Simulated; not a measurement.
# Ta2GaC: a trial structure relaxed, part 2 of 3

Aim: relax Ta2GaC from this start, structure listed in a database for this formula (P6_3/mmc, No. 194), and see where it ends.

DFT PBE, scalar-relativistic, plane waves, PAW. The steps go on from the part before.

**4. Relaxing cell and atoms**

input.yaml reads:

```yaml
crystal:
  lattice:
    - [3.1050022716, 0.0, 0.0]
    - [-1.5525011358, 2.689010846, 0.0]
    - [0.0, 0.0, 13.7256612139]
  atoms:
    - { symbol: Ta, position: [0.3333333333, 0.6666666667, 0.5912450177] }
    - { symbol: Ta, position: [0.6666666667, 0.3333333333, 0.4087549823] }
    - { symbol: Ta, position: [0.6666666667, 0.3333333333, 0.0912450177] }
    - { symbol: Ta, position: [0.3333333333, 0.6666666667, 0.9087549823] }
    - { symbol: Ga, position: [0.3333333333, 0.6666666667, 0.25] }
    - { symbol: Ga, position: [0.6666666667, 0.3333333333, 0.75] }
    - { symbol: C, position: [0.0, 0.0, 0.0] }
    - { symbol: C, position: [0.0, 0.0, 0.5] }
basis:
  ecutwfc: 420
kpoints:
  mp_grid: { grid: [12, 12, 4] }
hamiltonian:
  xc: pbe
scf:
  occupations: { method: gaussian, width: 0.1 }
output:
  forces: true
  stress: true
  eigenvalues: true
relax:
  adjacent_minimum: "off"
  f_tol: 0.01
  max_steps: 80
  cell: { stress_tol: 0.05 }
```

Run with:

```console
> dft run input.yaml --threads 1 --pin off --max-ram 2560MiB --backend cpu --events-out ev --progress --plain --runs-dir out
```

The program printed:

```text
Warning: RAYON_NUM_THREADS=1 ignored (pool sized by the plan → 1); use --threads N
Engine: dft, aarch64-unknown-linux-gnu
Pseudopotentials: kind: paw
Pseudopotential: Ta, paw, valence charge 13, recommended cutoff 420 eV (normal), Ta.paw
Pseudopotential: Ga, paw, valence charge 13, recommended cutoff 420 eV (normal), Ga.paw
Pseudopotential: C, paw, valence charge 4, recommended cutoff 420 eV (normal), C.paw
Functional definition: PBE
  parameter kappa = 0.804
  parameter beta = 0.06672455060314922
  exchange = pbe_x(kappa = kappa, mu = beta*pi^2/3)
  correlation = pbe_c(beta = beta)
Crystal: 8 atoms, lattice volume = 114.601 Å³
Basis set: ecut = 420 eV, 2229 PW (Γ), exchange–correlation on 48×48×192 points (8 copies of the dense FFT grid, shifted against one another)
Bands: 52, of which v1, the nominal top of the filled ones, is band 43 counted from 1 (42 counted from 0)
Symmetry: 24 space group operations
Space group: P63/mmc (ITA 194), of the structure as read, at distance tolerance 4.9e-5 Å
k-points: 57 of 576
Non-local potential: Ta, projectors of the file, l = 0: 3, l = 1: 2, l = 2: 2, l = 3: 1
Non-local potential: Ga, projectors of the file, l = 0: 2, l = 1: 2, l = 2: 3, l = 3: 1
Non-local potential: C, projectors of the file, l = 0: 2, l = 1: 2, l = 2: 1
PAW form: soft (Blöchl's): semilocal exchange-correlation on the pseudo side does not see the compensation charge
PAW one-centre angular grid: Ta, 590 points (default); XC on 64 Gauss nodes
PAW one-centre angular grid: Ga, 590 points (default); XC on 64 Gauss nodes
PAW one-centre angular grid: C, 110 points (default); XC on 64 Gauss nodes
Initial density: superposition of atomic densities (neutral atoms: chi_scale 0, normalization atom), corrected by the library's trained network
Initial wavefunctions: pseudopotential atomic-orbital guess
Functional: x = pbe(κ = 0.804, μ = 0.2195149727645171), c = pbe(β = 0.06672455060314922)
SCF iter   1: F=—  HF=-47801.129863 eV  |F-HF|=—  |Δ(HF+E_count)|=         —  Δρ=3.27e-3  dr2=7.39e-3  ethr=1.77e-3  ⟨swp⟩=5.9  Hψ=11549  notcnv=0
preconditioner: auto → Kerker (q_TF=auto, 2.601 Å⁻¹)  [metal: Δε(μ)=0.025 eV  Ē_g=10.641 eV  σ=0.100 eV  W_gap=0.14  n_scr=40 (ndim 8)  ℏωp=25.5 eV  f_vac=0.000  D(μ)=2.70/eV (n_scr^D=8)]
SCF iter   2: F=—  HF=-47801.129841 eV  |F-HF|=—  |Δ(HF+E_count)|=   2.21e-5  Δρ=1.74e-3  dr2=2.02e-3  ethr=8.60e-6  ⟨swp⟩=2.2  Hψ=5245  notcnv=0
SCF iter   3: F=—  HF=-47801.130186 eV  |F-HF|=—  |Δ(HF+E_count)|=   3.45e-4  Δρ=4.70e-4  dr2=2.30e-4  ethr=2.35e-6  ⟨swp⟩=2.0  Hψ=4216  notcnv=0
SCF iter   4: F=—  HF=-47801.130152 eV  |F-HF|=—  |Δ(HF+E_count)|=   3.34e-5  Δρ=2.08e-4  dr2=5.29e-5  ethr=2.67e-7  ⟨swp⟩=2.0  Hψ=4158  notcnv=0
SCF iter   5: F=—  HF=-47801.130139 eV  |F-HF|=—  |Δ(HF+E_count)|=   1.31e-5  Δρ=6.23e-5  dr2=9.82e-6  ethr=6.15e-8  ⟨swp⟩=2.0  Hψ=4062  notcnv=0
SCF iter   6: F=—  HF=-47801.130138 eV  |F-HF|=—  |Δ(HF+E_count)|=   1.62e-6  Δρ=1.29e-5  dr2=5.53e-7  ethr=1.14e-8  ⟨swp⟩=2.0  Hψ=3433  notcnv=0
SCF iter   7: F=-47801.130138 eV  HF=-47801.130138 eV  |F-HF|=1.55e-8  |Δ(HF+E_count)|=   6.65e-8  Δρ=3.10e-6  dr2=2.22e-8  ethr=1.16e-10  ⟨swp⟩=9.6  Hψ=11681  notcnv=0
SCF 1 converged in 7 iterations: F = -47801.130138 eV  dr2 = 2.22e-8
relax step   1: F+E_penalty+E_count = -47801.13013751 eV  Δ(F+E_penalty+E_count) = +0.000e0 eV  max|allowed force component| = 3.436e-1 eV/Å  Δτ_max = 0.0000 Å  P = +0.283 GPa  Ω = 114.601 Å³  (7 SCF iters, dr2 threshold 1.00e-7 eV, accepted)
Crystal: 8 atoms, lattice volume = 117.081 Å³
Basis set: ecut = 420 eV, 2253 PW (Γ), exchange–correlation on 48×48×192 points (8 copies of the dense FFT grid, shifted against one another)
Initial density: handed on by an earlier stage of this run
Initial wavefunctions: those handed on with the density
iter 1 solved again at ethr=1.52e-4 eV; its pass at ethr=3.10e-3 eV (dr2=1.31e-1 eV) is discarded
SCF iter   1: F=—  HF=-47801.135463 eV  |F-HF|=—  |Δ(HF+E_count)|=         —  Δρ=5.16e-3  dr2=1.33e-1  ethr=1.52e-4  ⟨swp⟩=1.0  Hψ=14605  notcnv=0
preconditioner: auto → Kerker (q_TF=auto, 2.592 Å⁻¹)  [metal: Δε(μ)=0.013 eV  Ē_g=10.582 eV  σ=0.100 eV  W_gap=0.07  n_scr=40 (ndim 8)  ℏωp=25.2 eV  f_vac=0.000  D(μ)=3.33/eV (n_scr^D=8)]
SCF iter   2: F=—  HF=-47801.120357 eV  |F-HF|=—  |Δ(HF+E_count)|=   1.51e-2  Δρ=3.18e-3  dr2=5.75e-2  ethr=1.52e-4  ⟨swp⟩=1.0  Hψ=2964  notcnv=0
SCF iter   3: F=—  HF=-47801.108545 eV  |F-HF|=—  |Δ(HF+E_count)|=   1.18e-2  Δρ=6.80e-4  dr2=1.11e-3  ethr=6.69e-5  ⟨swp⟩=2.0  Hψ=3712  notcnv=0
SCF iter   4: F=—  HF=-47801.108359 eV  |F-HF|=—  |Δ(HF+E_count)|=   1.87e-4  Δρ=2.64e-4  dr2=6.79e-5  ethr=1.29e-6  ⟨swp⟩=2.0  Hψ=4519  notcnv=0
SCF iter   5: F=—  HF=-47801.108311 eV  |F-HF|=—  |Δ(HF+E_count)|=   4.78e-5  Δρ=1.28e-4  dr2=1.66e-5  ethr=7.90e-8  ⟨swp⟩=2.0  Hψ=4474  notcnv=0
SCF iter   6: F=—  HF=-47801.108300 eV  |F-HF|=—  |Δ(HF+E_count)|=   1.11e-5  Δρ=4.13e-5  dr2=2.11e-6  ethr=1.93e-8  ⟨swp⟩=2.0  Hψ=4443  notcnv=0
SCF iter   7: F=-47801.108299 eV  HF=-47801.108299 eV  |F-HF|=6.70e-8  |Δ(HF+E_count)|=   1.79e-7  Δρ=9.12e-6  dr2=1.59e-7  ethr=9.30e-10  ⟨swp⟩=7.0  Hψ=12478  notcnv=0
SCF 2 converged in 7 iterations: F = -47801.108299 eV  dr2 = 1.59e-7
relax step   2: F+E_penalty+E_count = -47801.10829932 eV  Δ(F+E_penalty+E_count) = +2.184e-2 eV  max|allowed force component| = 4.480e-1 eV/Å  Δτ_max = 0.0378 Å  P = -1.898 GPa  Ω = 117.081 Å³  energy of the carried Pulay correction = -2.318e-3 eV  (7 SCF iters, dr2 threshold 8.00e-7 eV, rejected (line search))
Crystal: 8 atoms, lattice volume = 115.227 Å³
iter 1 solved again at ethr=3.97e-5 eV; its pass at ethr=3.10e-3 eV (dr2=3.41e-2 eV) is discarded
SCF iter   1: F=—  HF=-47801.154236 eV  |F-HF|=—  |Δ(HF+E_count)|=         —  Δρ=2.78e-3  dr2=3.40e-2  ethr=3.97e-5  ⟨swp⟩=1.0  Hψ=13344  notcnv=0
preconditioner: auto → Kerker (q_TF=auto, 2.598 Å⁻¹)  [metal: Δε(μ)=0.017 eV  Ē_g=10.639 eV  σ=0.100 eV  W_gap=0.09  n_scr=40 (ndim 8)  ℏωp=25.4 eV  f_vac=0.000  D(μ)=2.88/eV (n_scr^D=8)]
SCF iter   2: F=—  HF=-47801.150248 eV  |F-HF|=—  |Δ(HF+E_count)|=   3.99e-3  Δρ=1.73e-3  dr2=1.51e-2  ethr=3.96e-5  ⟨swp⟩=1.2  Hψ=2977  notcnv=0
SCF iter   3: F=—  HF=-47801.146916 eV  |F-HF|=—  |Δ(HF+E_count)|=   3.33e-3  Δρ=3.33e-4  dr2=3.29e-4  ethr=1.75e-5  ⟨swp⟩=2.0  Hψ=3734  notcnv=0
SCF iter   4: F=—  HF=-47801.146845 eV  |F-HF|=—  |Δ(HF+E_count)|=   7.10e-5  Δρ=1.60e-4  dr2=2.67e-5  ethr=3.83e-7  ⟨swp⟩=2.0  Hψ=4511  notcnv=0
SCF iter   5: F=—  HF=-47801.146823 eV  |F-HF|=—  |Δ(HF+E_count)|=   2.23e-5  Δρ=6.16e-5  dr2=3.01e-6  ethr=3.11e-8  ⟨swp⟩=2.0  Hψ=4512  notcnv=0
SCF iter   6: F=—  HF=-47801.146822 eV  |F-HF|=—  |Δ(HF+E_count)|=   8.57e-8  Δρ=2.02e-5  dr2=5.33e-7  ethr=3.50e-9  ⟨swp⟩=2.0  Hψ=4466  notcnv=0
SCF iter   7: F=—  HF=-47801.146822 eV  |F-HF|=—  |Δ(HF+E_count)|=   8.66e-8  Δρ=6.27e-6  dr2=1.08e-7  ethr=6.20e-10  ⟨swp⟩=2.0  Hψ=4480  notcnv=0
SCF iter   8: F=—  HF=-47801.146822 eV  |F-HF|=—  |Δ(HF+E_count)|=   1.82e-8  Δρ=1.62e-6  dr2=3.78e-9  ethr=1.25e-10  ⟨swp⟩=2.0  Hψ=3755  notcnv=0
SCF iter   9: F=—  HF=-47801.146822 eV  |F-HF|=—  |Δ(HF+E_count)|=  1.31e-10  Δρ=2.85e-7  dr2=1.41e-10  ethr=4.40e-12  ⟨swp⟩=2.0  Hψ=4442  notcnv=0
SCF iter  10: F=-47801.146822 eV  HF=-47801.146822 eV  |F-HF|=0.00e0  |Δ(HF+E_count)|=  3.64e-11  Δρ=6.95e-8  dr2=6.59e-12  ethr=1.00e-12  ⟨swp⟩=4.7  Hψ=10105  notcnv=0
SCF 3 converged in 10 iterations: F = -47801.146822 eV  dr2 = 6.59e-12
relax step   3: F+E_penalty+E_count = -47801.14682232 eV  Δ(F+E_penalty+E_count) = -1.668e-2 eV  max|allowed force component| = 3.274e-2 eV/Å  Δτ_max = 0.0160 Å  P = +0.094 GPa  Ω = 115.227 Å³  energy of the carried Pulay correction = -5.900e-4 eV  (10 SCF iters, accepted)
Crystal: 8 atoms, lattice volume = 115.303 Å³
iter 1 solved again at ethr=3.60e-7 eV; its pass at ethr=3.10e-3 eV (dr2=3.09e-4 eV) is discarded
SCF iter   1: F=—  HF=-47801.146910 eV  |F-HF|=—  |Δ(HF+E_count)|=         —  Δρ=2.80e-4  dr2=3.14e-4  ethr=3.60e-7  ⟨swp⟩=2.0  Hψ=12420  notcnv=0
preconditioner: auto → Kerker (q_TF=auto, 2.598 Å⁻¹)  [metal: Δε(μ)=0.006 eV  Ē_g=10.633 eV  σ=0.100 eV  W_gap=0.03  n_scr=40 (ndim 8)  ℏωp=25.4 eV  f_vac=0.000  D(μ)=2.87/eV (n_scr^D=8)]
SCF iter   2: F=—  HF=-47801.146878 eV  |F-HF|=—  |Δ(HF+E_count)|=   3.19e-5  Δρ=1.19e-4  dr2=9.61e-5  ethr=3.60e-7  ⟨swp⟩=1.9  Hψ=3272  notcnv=0
SCF iter   3: F=—  HF=-47801.146852 eV  |F-HF|=—  |Δ(HF+E_count)|=   2.64e-5  Δρ=4.43e-5  dr2=1.47e-5  ethr=1.12e-7  ⟨swp⟩=2.0  Hψ=3303  notcnv=0
SCF iter   4: F=—  HF=-47801.146846 eV  |F-HF|=—  |Δ(HF+E_count)|=   5.23e-6  Δρ=2.14e-5  dr2=8.66e-7  ethr=1.71e-8  ⟨swp⟩=2.0  Hψ=4490  notcnv=0
SCF iter   5: F=—  HF=-47801.146846 eV  |F-HF|=—  |Δ(HF+E_count)|=   6.99e-7  Δρ=1.16e-5  dr2=1.63e-7  ethr=1.01e-9  ⟨swp⟩=2.0  Hψ=4509  notcnv=0
SCF iter   6: F=-47801.146846 eV  HF=-47801.146846 eV  |F-HF|=1.09e-8  |Δ(HF+E_count)|=   3.54e-8  Δρ=2.47e-6  dr2=5.88e-9  ethr=7.79e-11  ⟨swp⟩=5.2  Hψ=10717  notcnv=0
SCF 4 converged in 6 iterations: F = -47801.146846 eV  dr2 = 5.88e-9
relax step   4: F+E_penalty+E_count = -47801.14684569 eV  Δ(F+E_penalty+E_count) = -2.337e-5 eV  max|allowed force component| = 9.062e-3 eV/Å  Δτ_max = 0.0013 Å  P = -0.130 GPa  Ω = 115.303 Å³  energy of the carried Pulay correction = -6.611e-4 eV  (6 SCF iters, dr2 threshold 6.70e-8 eV, accepted)
Crystal: 8 atoms, lattice volume = 115.245 Å³
iter 1 solved again at ethr=2.54e-8 eV; its pass at ethr=3.10e-3 eV (dr2=2.19e-5 eV) is discarded
SCF iter   1: F=—  HF=-47801.146940 eV  |F-HF|=—  |Δ(HF+E_count)|=         —  Δρ=8.13e-5  dr2=2.19e-5  ethr=2.54e-8  ⟨swp⟩=2.5  Hψ=12314  notcnv=0
preconditioner: auto → Kerker (q_TF=auto, 2.598 Å⁻¹)  [metal: Δε(μ)=0.008 eV  Ē_g=10.633 eV  σ=0.100 eV  W_gap=0.05  n_scr=40 (ndim 8)  ℏωp=25.4 eV  f_vac=0.000  D(μ)=2.87/eV (n_scr^D=8)]
SCF iter   2: F=—  HF=-47801.146929 eV  |F-HF|=—  |Δ(HF+E_count)|=   1.15e-5  Δρ=3.10e-5  dr2=5.95e-6  ethr=2.54e-8  ⟨swp⟩=2.0  Hψ=3498  notcnv=0
SCF iter   3: F=—  HF=-47801.146928 eV  |F-HF|=—  |Δ(HF+E_count)|=   9.16e-7  Δρ=1.15e-5  dr2=8.34e-7  ethr=6.92e-9  ⟨swp⟩=2.0  Hψ=3563  notcnv=0
SCF iter   4: F=—  HF=-47801.146928 eV  |F-HF|=—  |Δ(HF+E_count)|=   1.14e-7  Δρ=6.62e-6  dr2=6.73e-8  ethr=9.70e-10  ⟨swp⟩=2.0  Hψ=4488  notcnv=0
SCF iter   5: F=-47801.146928 eV  HF=-47801.146928 eV  |F-HF|=6.69e-9  |Δ(HF+E_count)|=   5.45e-8  Δρ=2.23e-6  dr2=1.04e-8  ethr=4.96e-11  ⟨swp⟩=4.2  Hψ=9711  notcnv=0
SCF 5 converged in 5 iterations: F = -47801.146928 eV  dr2 = 1.04e-8
relax step   5: F+E_penalty+E_count = -47801.14692781 eV  Δ(F+E_penalty+E_count) = -8.211e-5 eV  max|allowed force component| = 1.092e-4 eV/Å  Δτ_max = 0.0001 Å  P = -0.010 GPa  Ω = 115.245 Å³  energy of the carried Pulay correction = -6.065e-4 eV  (5 SCF iters, dr2 threshold 4.27e-8 eV, accepted)
Initial wavefunctions: pseudopotential atomic-orbital guess (no wavefunctions were taken with the density)
iter 1 solved again at ethr=1.52e-8 eV; its pass at ethr=3.10e-3 eV (dr2=1.31e-5 eV) is discarded
SCF iter   1: F=—  HF=-47801.147393 eV  |F-HF|=—  |Δ(HF+E_count)|=         —  Δρ=2.88e-4  dr2=2.13e-6  ethr=1.52e-8  ⟨swp⟩=4.0  Hψ=20561  notcnv=0
preconditioner: auto → Kerker (q_TF=auto, 2.598 Å⁻¹)  [metal: Δε(μ)=0.008 eV  Ē_g=10.634 eV  σ=0.100 eV  W_gap=0.04  n_scr=40 (ndim 8)  ℏωp=25.4 eV  f_vac=0.000  D(μ)=2.87/eV (n_scr^D=8)]
SCF iter   2: F=—  HF=-47801.147590 eV  |F-HF|=—  |Δ(HF+E_count)|=   1.97e-4  Δρ=1.46e-4  dr2=5.58e-7  ethr=2.47e-9  ⟨swp⟩=1.0  Hψ=2964  notcnv=0
SCF iter   3: F=—  HF=-47801.147662 eV  |F-HF|=—  |Δ(HF+E_count)|=   7.19e-5  Δρ=4.20e-6  dr2=8.81e-9  ethr=6.48e-10  ⟨swp⟩=2.2  Hψ=3639  notcnv=0
SCF iter   4: F=—  HF=-47801.147662 eV  |F-HF|=—  |Δ(HF+E_count)|=   9.39e-9  Δρ=1.01e-6  dr2=7.34e-10  ethr=1.02e-11  ⟨swp⟩=2.0  Hψ=4471  notcnv=0
SCF iter   5: F=—  HF=-47801.147662 eV  |F-HF|=—  |Δ(HF+E_count)|=  4.95e-10  Δρ=4.41e-7  dr2=2.06e-10  ethr=1.00e-12  ⟨swp⟩=5.7  Hψ=10711  notcnv=0
SCF iter   6: F=-47801.147662 eV  HF=-47801.147662 eV  |F-HF|=7.28e-12  |Δ(HF+E_count)|=  1.96e-10  Δρ=1.05e-7  dr2=2.72e-11  ethr=1.00e-12  ⟨swp⟩=4.0  Hψ=9664  notcnv=0
SCF 6 converged in 6 iterations: F = -47801.147662 eV  dr2 = 2.72e-11
relax step   6: F+E_penalty+E_count = -47801.14766218 eV  Δ(F+E_penalty+E_count) = -7.344e-4 eV  max|allowed force component| = 4.692e-5 eV/Å  Δτ_max = 0.0000 Å  P = -0.002 GPa  Ω = 115.245 Å³  stress off target by 2.56e-2 GPa  SCF on the basis re-selected at this cell (its energy is not comparable with the rows above)  (6 SCF iters)
basis re-selected at this cell: Δ(F+E_penalty+E_count) = -7.344e-4 eV, ΔP = +0.008 GPa vs the last step (what re-selecting the basis moved, of the pressure what is left beyond the Pulay correction that the steps carried, after the strain that the cell walked since its last selection, with what the two solves' SCF thresholds leave and, on support functions, any second-order correction that the steps lacked; it is no measure of the basis error at this ecutwfc). This SCF's stress stands 2.56e-2 GPa from its target on what of the cell is left free (relax.cell.stress_tol is 5.00e-2 GPa) and its largest allowed force component is 4.69e-5 eV/Å (relax.f_tol is 1.00e-2 eV/Å): within both
SCF converged after 6 iterations
Free energy (F): -47801.147662 eV
Harris-Foulkes:  -47801.147662 eV  (|F-HF|=7.28e-12)
Internal energy: -47801.133304 eV  (E = F + TS)
E sigma→0 (E₀):  -47801.140483 eV
Entropy (-TS):   -0.014358 eV (-1.795 meV/atom)
Fermi energy:    16.949834 eV
--- Per-component energies (eV) ---
  E_band       = -389.473104
  E_kinetic    = 1877.950507
  E_local      = -5751.195642  (includes V_loc(G=0)·N_el)
  E_nonlocal   = 957.228932
  E_hartree    = 2433.518763
  E_xc         = -1112.593847
  E_vxc        = -1057.224640  (∫ρ·V_xc dr)
  E_paw        = -37759.747304  (= ΣΔE_a)
  E_vpaw       = -1283.270172  (= ΣTr[D̂ρ^β])
  E_aug_tail   = 0.000343  (compensation charges beyond the density's cutoff)
  E_ewald      = -8446.295055
  E_smearing   = -0.014358  (= −TS)
  E_closure    = 0.000000  (closes the sum)
  Σ components = -47801.147662   (vs F -47801.147662, Δ=0.00e0)
--- Forces (eV/Å), atoms counted from 1 ---
  atom   1  Ta     0.00000000     0.00000000    -0.00004692
  atom   2  Ta     0.00000000    -0.00000000     0.00004692
  atom   3  Ta     0.00000000    -0.00000000    -0.00004692
  atom   4  Ta     0.00000000     0.00000000     0.00004692
  atom   5  Ga    -0.00000000     0.00000000    -0.00000000
  atom   6  Ga    -0.00000000    -0.00000000     0.00000000
  atom   7  C      0.00000000     0.00000000     0.00000000
  atom   8  C      0.00000000    -0.00000000     0.00000000
  max |Σ_I F_I| component: 3.70e-17 eV/Å
--- Stress (GPa, compression-positive) ---
        0.009745       0.000000       0.000000
        0.000000       0.009745       0.000000
        0.000000       0.000000      -0.025643
  P = ⅓ Tr σ = -0.0021 GPa (-0.021 kbar)
--- Band table (eV; the first three rows and the last of 57) ---
  k-point 0: bands = ["-51.3563", "-51.3562", "-51.3199", "-51.3198", "-18.2468", "-18.2402", "-17.7608", "-17.7533", "-17.6571", "-17.6571", "-17.6569", "-17.6569", "-17.6011", "-17.6011", "-17.6010", "-17.6010", "2.1874", "2.1874", "2.1875", "2.1875", "2.2087", "2.2157", "2.2999", "2.2999", "2.3003", "2.3003", "3.5848", "3.7173", "7.1184", "8.0120", "9.0782", "10.2762", "12.6239", "12.6239", "12.6529", "12.6529", "13.4029", "14.6975", "15.2781", "16.0732", "16.4998", "16.4998", "16.5464", "16.5464", "18.0727", "18.0727", "18.2972", "18.2972", "19.2853", "19.2853", "19.3629", "19.3629"]
  k-point 1: bands = ["-51.3563", "-51.3562", "-51.3198", "-51.3198", "-18.2459", "-18.2411", "-17.7596", "-17.7544", "-17.6570", "-17.6570", "-17.6569", "-17.6569", "-17.6011", "-17.6011", "-17.6010", "-17.6010", "2.1874", "2.1874", "2.1875", "2.1875", "2.2098", "2.2147", "2.3000", "2.3000", "2.3002", "2.3002", "3.6028", "3.6964", "7.2129", "7.8094", "9.3151", "10.1233", "12.6282", "12.6282", "12.6486", "12.6486", "13.5575", "14.4015", "15.5132", "16.0076", "16.5067", "16.5067", "16.5397", "16.5397", "18.1030", "18.1030", "18.2614", "18.2614", "19.2969", "19.2969", "19.3517", "19.3517"]
  k-point 2: bands = ["-51.3562", "-51.3562", "-51.3198", "-51.3198", "-18.2435", "-18.2435", "-17.7570", "-17.7570", "-17.6570", "-17.6570", "-17.6570", "-17.6570", "-17.6010", "-17.6010", "-17.6010", "-17.6010", "2.1875", "2.1875", "2.1875", "2.1875", "2.2123", "2.2123", "2.3001", "2.3001", "2.3001", "2.3001", "3.6482", "3.6482", "7.4703", "7.4703", "9.7485", "9.7485", "12.6383", "12.6383", "12.6383", "12.6383", "13.9397", "13.9397", "15.8135", "15.8135", "16.5233", "16.5233", "16.5233", "16.5233", "18.1794", "18.1794", "18.1794", "18.1794", "19.3245", "19.3245", "19.3245", "19.3245"]
  k-point 56: bands = ["-51.3001", "-51.3001", "-51.3001", "-51.3001", "-18.1244", "-18.1244", "-18.1000", "-18.1000", "-18.0995", "-18.0995", "-17.9457", "-17.9457", "-17.7959", "-17.7959", "-17.7936", "-17.7936", "2.2214", "2.2214", "2.2304", "2.2304", "2.2357", "2.2357", "2.2498", "2.2498", "2.3208", "2.3208", "5.3702", "5.3702", "10.8836", "10.8836", "10.9037", "10.9037", "12.1678", "12.1678", "12.4735", "12.4735", "13.8875", "13.8875", "14.3344", "14.3344", "14.9943", "14.9943", "16.1210", "16.1210", "17.5512", "17.5512", "18.9231", "18.9231", "19.3148", "19.3148", "20.1507", "20.1507"]
--- Relaxed structure (5 steps of the walk, 4 accepted, 1 SCFs on fresh bases) ---
  F+E_penalty+E_count = -47801.14766218 eV   max|allowed force component| = 4.692e-5 eV/Å   (the final SCF, on the basis selected at the relaxed cell)
  cell:  # Å, volume = 115.2446 Å³
    - [3.1242425807355043, -6.566065620536197e-34, -3.0778432596263422e-34]
    - [-1.5621212903677522, 2.7056734425020017, 9.511430180731695e-36]
    - [-1.2698564492244498e-33, -7.369702607106182e-34, 13.6332809987799]
  atoms:
    - { symbol: Ta, position: [0.3333333333333334, 0.6666666666666669, 0.590169624686612] }
    - { symbol: Ta, position: [0.6666666666666666, 0.3333333333333334, 0.4098303753133882] }
    - { symbol: Ta, position: [0.6666666666666666, 0.3333333333333334, 0.0901696246866119] }
    - { symbol: Ta, position: [0.3333333333333334, 0.6666666666666669, 0.909830375313388] }
    - { symbol: Ga, position: [0.3333333333333334, 0.6666666666666669, 0.25] }
    - { symbol: Ga, position: [0.6666666666666666, 0.3333333333333334, 0.75] }
    - { symbol: C, position: [-2.644833483472946e-34, 2.8910020891071716e-35, 2.3970650815201583e-35] }
    - { symbol: C, position: [1.7282748467106935e-35, 2.7417890780564793e-35, 0.5] }
```

It took 1.8 min on 1 thread of Arm Neoverse V2, shared host; peak memory 0.55 GiB.

Relaxation path:

```
step  E - E(step 1) (eV/cell)  largest force component (eV/Å)  pressure (GPa)  volume (Å³)
   1                   0.0000                          0.3436            0.28       114.60
   2                   0.0218                          0.4480           -1.90       117.08
   3                  -0.0167                          0.0327            0.09       115.23
   4                  -0.0167                          0.0091           -0.13       115.30
   5                  -0.0168                          0.0001           -0.01       115.24
   6                  -0.0175                          0.0000            0.00       115.24
```

Step 1 is the start. Step 6 repeats the geometry before it on a plane-wave basis chosen anew for that cell, so its energy need not be comparable with the rows above. Step 2 was tried and not accepted.

|  | before | after | change |
| --- | --- | --- | --- |
| a (Å) | 3.105 | 3.124 | +0.6 % |
| b (Å) | 3.105 | 3.124 | +0.6 % |
| c (Å) | 13.726 | 13.633 | -0.7 % |
| volume (Å³/atom) | 14.33 | 14.41 | +0.6 % |
| shortest distance (Å) | 2.187 | 2.183 | -0.2 % |
| space group (0.01 Å) | P6_3/mmc | P6_3/mmc | same |

Forces and stress were held to the start's 24 operations: a distortion of lower symmetry was not tested.

(Part 2 of 3 ends here.)
